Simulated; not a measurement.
Here is a calculation.

Contents of input.yaml:

```yaml
crystal:
  lattice:
    - [3.115202, 0.0, 0.0]
    - [0.0, 3.115202, 0.0]
    - [0.0, 0.0, 3.115202]
  atoms:
    - { symbol: Rh, position: [0.0, 0.0, 0.0] }
    - { symbol: Ti, position: [0.5, 0.5, 0.5] }
hamiltonian:
  xc: rpbe
  pseudopotentials: { kind: paw }
  dispersion: d4
kpoints:
  mp_grid: { grid: [9, 9, 9] }
scf:
  occupations: { method: fermi_dirac, width: 0.05 }
output:
  forces: true
  stress: true
  eigenvalues: true
  write_density: true
  write_potential: true
  elf: true
  volumetric_format: npy
relax:
  f_tol: 0.01
  max_steps: 40
  cell: { stress_tol: 0.05 }
```

Potentials or basis: built-in PAW.

Command:

```sh
$ dft run input.yaml --threads 2 --pin off --max-ram 5632MiB --backend cpu --events-out ev --progress --plain --runs-dir out
```

(1) Estimate the relaxed cell.

(2) What does it give for the space group after relaxing (to 0.05 Å)?

(3) Predict the band gap on the k mesh.

## Answers

(1) a = 3.080 Å, b = 3.080 Å, c = 3.080 Å, α = 90.00°, β = 90.00°, γ = 90.00°.

(2) Pm-3m (No. 221).

(3) none (metal or under the smearing width).

The RPBE+D4 cell relaxation behind this (2 atoms in its input) took 5.7 s of wall time on 2 threads of Arm Neoverse V1, with a peak memory of 0.32 GiB. The host was shared, so the time is rough. The program was a development build.
